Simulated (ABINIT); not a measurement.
The system is NbRh.

```
Rh Nb
1.0
     2.84200    0.00000    0.00000
     0.00000    2.84200    0.00000
     0.00000    0.00000    3.80900
Rh Nb
1 1
Direct
  0.50000 0.50000 0.50000
  0.00000 0.00000 0.00000
```

Base run:

- Program: ABINIT 10.8.3 (patched build)
- Functional: RPBE
- Potentials or basis: JTH PAW PBE v2.0
- Cutoff: 517 eV
- k mesh: 9 × 9 × 7
- Occupations: fermi-dirac, width 0.05 eV
- Spin: no spin polarisation

Its results: band gap on the k mesh none (metal or under the smearing width); pressure 10.6 GPa.

Q: The run is repeated on the same cell with these changes: functional from RPBE to revPBE. What comes out?

A: Band gap on the k mesh none (metal or under the smearing width); pressure 9.5 GPa.

Caveats: the PAW data sets were made with another functional, which shifts forces and pressure a little.

Wall times with 2 atoms in the input: revPBE single point, 36 s; RPBE single point, 36 s. They ran on one thread of Arm Neoverse V1. Launch command: `abinit run.abi > log 2>&1`. This isn't a like-for-like benchmark. The hosts were shared with other jobs, which can slow a run.
